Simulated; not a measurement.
Input and command of a plane-wave DFT calculation:

```yaml
crystal:
  lattice:
    - [2.9980982045, 0.0, 0.0]
    - [0.0, 5.8248247352, 0.0]
    - [0.0, 0.0, 30.0111069969]
  atoms:
    - { symbol: Ge, position: [0.0, 0.169285081, 0.2832284728] }
    - { symbol: Pt, position: [0.5, 0.5, 0.3099126772] }
    - { symbol: Ge, position: [0.0, 0.830714919, 0.3365968818] }
    - { symbol: Ge, position: [0.5, 0.330714919, 0.3877393567] }
    - { symbol: Pt, position: [0.0, 0.0, 0.4144235612] }
    - { symbol: Ge, position: [0.5, 0.669285081, 0.4411077657] }
    - { symbol: Ge, position: [0.0, 0.1690095115, 0.4921737207] }
    - { symbol: Pt, position: [0.5, 0.4968725765, 0.5186920184] }
    - { symbol: Ge, position: [0.0, 0.8259798448, 0.5444084282] }
    - { symbol: Ge, position: [0.5, 0.3325257293, 0.5972536359] }
    - { symbol: Pt, position: [0.0, -0.0004832199, 0.6195629597] }
    - { symbol: Ge, position: [0.5, 0.6837862793, 0.6473124736] }
    - { symbol: F, position: [0.5, 0.8942732799, 0.6899633495] }
basis:
  ecutwfc: 420
kpoints:
  mp_grid: { grid: [10, 5, 1] }
hamiltonian:
  xc: pbe
scf:
  occupations: { method: gaussian, width: 0.1 }
output:
  forces: true
  eigenvalues: true
  write_density: true
  write_potential: true
  elf: true
  volumetric_format: npy
relax:
  adjacent_minimum: "off"
  f_tol: 0.03
  max_steps: 70
  constraints: [{ sites: [0, 1, 2, 3, 4, 5] }]
efield:
  axis: 3
  dipole_correction: true
  ramp_width: 0.04
```

```bash
dft run input.yaml --threads 2 --pin off --max-ram 5120MiB --backend cpu --events-out ev --progress --plain --runs-dir out
```

Processor: Arm Neoverse V2, 2 threads, on a host shared with other jobs.

**Question.** How long does it run, and how much memory does it take?

**Answer.** About 17 min on 2 threads of Arm Neoverse V2, on a shared host, peak memory 1.5 GiB. It solves 115 bands at 18 k points (the mesh reduced by symmetry) with about 10101 plane waves, in 66 SCF iterations over 12 ionic steps.
